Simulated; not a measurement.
The cell is COD entry 1537628, as deposited and not checked against the literature; nothing was relaxed. The listed cell was then made from it by scaling, straining or moving an atom.

ScPt: DFT, PBE, PAW with the program's default frozen-core files, scalar-relativistic. What sets it apart from a plain run of this crystal: volume scaled by 1.05.

```yaml
crystal:
  lattice:
    - [3.3236160868, 0.0, 0.0]
    - [0.0, 3.3236160868, 0.0]
    - [0.0, 0.0, 3.3236160868]
  atoms:
    - { symbol: Sc, position: [0.5, 0.5, 0.5] }
    - { symbol: Pt, position: [0.0, 0.0, 0.0] }
kpoints:
  mp_grid: { grid: [10, 10, 10] }
scf:
  occupations: { method: fermi_dirac, width: 0.05 }
hamiltonian:
  xc: pbe
  pseudopotentials: { kind: paw }
output:
  forces: true
  stress: true
  eigenvalues: true
  efg: { contact_densities: true }
```

Output (standing set-up lines are left out):

```
Crystal: 2 atoms, lattice volume = 36.714 Å³
Basis set: ecut = 420 eV, 739 PW (Γ), exchange–correlation on 48×48×48 points (8 copies of the dense FFT grid, shifted against one another)
SCF iter   1: F=—  HF=-14661.245029 eV  |F-HF|=—  |Δ(HF+E_count)|=         —  Δρ=3.32e-3  dr2=4.64e-3  ethr=1.77e-3  ⟨swp⟩=4.1  Hψ=4168  notcnv=0
preconditioner: auto → none  [metal: Δε(μ)=0.008 eV  Ē_g=5.307 eV  σ=0.050 eV  W_gap=0.04  n_scr=6 (ndim 8)  ℏωp=22.1 eV  f_vac=0.000  D(μ)=1.72/eV (n_scr^D=18)  sad-step TF]
SCF iter   2: F=—  HF=-14661.244991 eV  |F-HF|=—  |Δ(HF+E_count)|=   3.86e-5  Δρ=1.81e-3  dr2=1.33e-3  ethr=1.60e-5  ⟨swp⟩=2.0  Hψ=1716  notcnv=0
SCF iter   3: F=—  HF=-14661.244737 eV  |F-HF|=—  |Δ(HF+E_count)|=   2.54e-4  Δρ=2.02e-4  dr2=1.86e-5  ethr=4.58e-6  ⟨swp⟩=2.0  Hψ=1357  notcnv=0
SCF iter   4: F=—  HF=-14661.244697 eV  |F-HF|=—  |Δ(HF+E_count)|=   3.97e-5  Δρ=3.69e-5  dr2=3.89e-7  ethr=6.40e-8  ⟨swp⟩=2.0  Hψ=1416  notcnv=0
iter 5 did not close the SCF: its close was put off for the readings that it lacked (scf_convergence_deferred on its scf_iter line)
SCF iter   5: F=-14661.244697 eV  HF=-14661.244697 eV  |F-HF|=1.02e-8  |Δ(HF+E_count)|=   3.30e-8  Δρ=6.80e-6  dr2=1.39e-8  ethr=1.34e-9  ⟨swp⟩=2.7  Hψ=1798  notcnv=0
SCF iter   6: F=-14661.244697 eV  HF=-14661.244697 eV  |F-HF|=2.18e-11  |Δ(HF+E_count)|=   3.72e-9  Δρ=7.73e-7  dr2=7.57e-11  ethr=4.80e-11  ⟨swp⟩=2.0  Hψ=3171  notcnv=0
SCF 1 converged in 6 iterations: F = -14661.244697 eV  dr2 = 7.57e-11
  greatest PAW one-centre occupation: 1.000 electrons in one spin orbital (limit 2), on the Pt atom at site 1 (counted from 0), in its partial waves of l = 0
SCF converged after 6 iterations
Free energy (F): -14661.244697 eV
Harris-Foulkes:  -14661.244697 eV  (|F-HF|=2.18e-11)
Internal energy: -14661.230373 eV  (E = F + TS)
E sigma→0 (E₀):  -14661.237535 eV
Entropy (-TS):   -0.014324 eV (-7.162 meV/atom)
Fermi energy:    16.225495 eV
--- Per-component energies (eV) ---
  E_band       = -358.627273
  E_kinetic    = 899.748367
  E_local      = -2582.774331  (includes V_loc(G=0)·N_el)
  E_nonlocal   = 280.020127
  E_hartree    = 941.538627
  E_xc         = -367.609410
  E_vxc        = -433.891418  (∫ρ·V_xc dr)
  E_paw        = -10409.104907  (= ΣΔE_a)
  E_vpaw       = -404.807207  (= ΣTr[D̂ρ^β])
  E_aug_tail   = 0.000195  (compensation charges beyond the density's cutoff)
  E_ewald      = -3423.049042
  E_smearing   = -0.014324  (= −TS)
  E_closure    = -0.000000  (closes the sum)
  Σ components = -14661.244697   (vs F -14661.244697, Δ=0.00e0)
--- Forces (eV/Å), atoms counted from 1 ---
  atom   1  Sc     0.00000000    -0.00000000     0.00000000
  atom   2  Pt    -0.00000000     0.00000000     0.00000000
  max |Σ_I F_I| component: 2.85e-29 eV/Å
--- Stress (GPa, compression-positive) ---
       -2.214552       0.000000       0.000000
        0.000000      -2.214552       0.000000
        0.000000       0.000000      -2.214552
  P = ⅓ Tr σ = -2.2146 GPa (-22.146 kbar)
--- PAW observables at the nuclei: V_zz in 10²¹ V/m², potentials from the cell's mean, atoms counted from 1 ---
  atom   1  Sc V_zz =    +0.000000   η = 0.0000   by run symmetry: forbidden
            electrostatic potential = -2376.999393 V   contact ρ = 48560.678589 e/Å³
  atom   2  Pt V_zz =    +0.000000   η = 0.0000   by run symmetry: forbidden
            electrostatic potential = -16118.901278 V   contact ρ = 12084725.636234 e/Å³
--- Band table (eV; the first three rows and the last of 56) ---
  k-point 0: bands = ["-82.2771", "-36.4824", "-36.4824", "-36.4824", "-33.7691", "-12.2920", "-12.2920", "-12.2920", "8.3857", "11.3119", "11.3119", "13.5147", "13.5147", "13.5147", "17.6034", "17.6034", "19.4554", "19.4554", "19.4554"]
  k-point 1: bands = ["-82.2770", "-36.4858", "-36.4822", "-36.4822", "-33.7668", "-12.3112", "-12.2910", "-12.2910", "8.5593", "11.3733", "11.4174", "13.4760", "13.4760", "13.5468", "17.4797", "17.6297", "19.1222", "19.1222", "19.3932"]
  k-point 2: bands = ["-82.2769", "-36.4946", "-36.4816", "-36.4816", "-33.7608", "-12.3614", "-12.2886", "-12.2886", "9.0548", "11.5447", "11.7110", "13.3774", "13.3774", "13.6336", "17.1475", "17.5900", "18.4769", "18.4769", "19.2284"]
  k-point 55: bands = ["-82.2752", "-36.5069", "-36.5069", "-36.5069", "-33.7207", "-12.4429", "-12.4429", "-12.4429", "12.0842", "12.0842", "12.0842", "14.7201", "14.7201", "14.9351", "14.9351", "14.9351", "19.0572", "19.6856", "19.6856"]
```

Spin polarisation is left out, and whether a magnetic state lies lower isn't shown here.

Time and hardware: the run behind this (2 atoms in its input) took 4.1 s (wall time) on one thread (processor not recorded). The program was a development build.
